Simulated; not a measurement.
## How much do the gradients of KBS₂O₈ depend on the method?

Cell: a Materials Project structure (computed, not necessarily an observed phase), taken as it stands.

```cif
data_KBS2O8
_symmetry_space_group_name_H-M 'P4/ncc:1'
_symmetry_Int_Tables_number 130
_cell_length_a 9.2261
_cell_length_b 9.2261
_cell_length_c 7.5428
_cell_angle_alpha 90.000
_cell_angle_beta 90.000
_cell_angle_gamma 90.000
loop_
_atom_site_label
_atom_site_type_symbol
_atom_site_symmetry_multiplicity
_atom_site_Wyckoff_symbol
_atom_site_fract_x
_atom_site_fract_y
_atom_site_fract_z
K K 4 c 0.5000 0.0000 0.4363
B B 4 b 0.0000 0.0000 0.5000
S S 8 f 0.8461 0.1539 0.2500
O17 O 16 g 0.2957 0.8740 0.1781
O33 O 16 g 0.4670 0.3708 0.3915
```

One atom of each set is listed.

First run. Method: Kohn–Sham DFT, PBE, plane waves and PAW, scalar-relativistic, 420 eV cutoff, Γ-centred 3×3×3 k-points, Fermi–Dirac smearing 0.02 eV.

| site | V_zz (10²¹ V/m²) | η |
| --- | --- | --- |
| K | 0.091 | 0.00 |
| B | -0.16 | 0.00 |
| S | -6.47 | 0.80 |
| O17 | 12.65 | 0.13 |
| O33 | 15.88 | 0.39 |

Second run. The same atoms and settings, except that the functional is r2SCAN and the cutoff is 500 eV.

(1) What does the second run give?

## Answers

(1) 

```
site   V_zz     η  change of V_zz
   K  0.041  0.00           -0.05
   B  -0.16  0.00            0.00
   S  -6.91  0.79           -0.44
 O17  13.08  0.13           +0.43
 O33  16.29  0.38           +0.41
```

The largest change of V_zz is on S, from -6.47 to -6.91. In per cent, |V_zz| changes by +7 on S, +3 on O (all sites that start above 0.5).

For the first run: The largest force is 0.3 eV/Å, so the atoms aren't at the calculated equilibrium and relaxing them would move these values.
For the second run: The largest force is 0.5 eV/Å, so the atoms aren't at the calculated equilibrium and relaxing them would move these values.

Of two timed runs behind this (inputs of 48 atoms), the shorter took 2.8 min of wall time and the longer 5.8 min, on one thread of Intel Xeon at 2.5 GHz (Skylake/Cascade Lake). Launch command: `dft run input.yaml --threads 1 --pin off --max-ram 3072MiB --backend cpu --events-out ev --progress --plain --runs-dir out`. The hosts were shared, so the times are rough. The program was a development build.
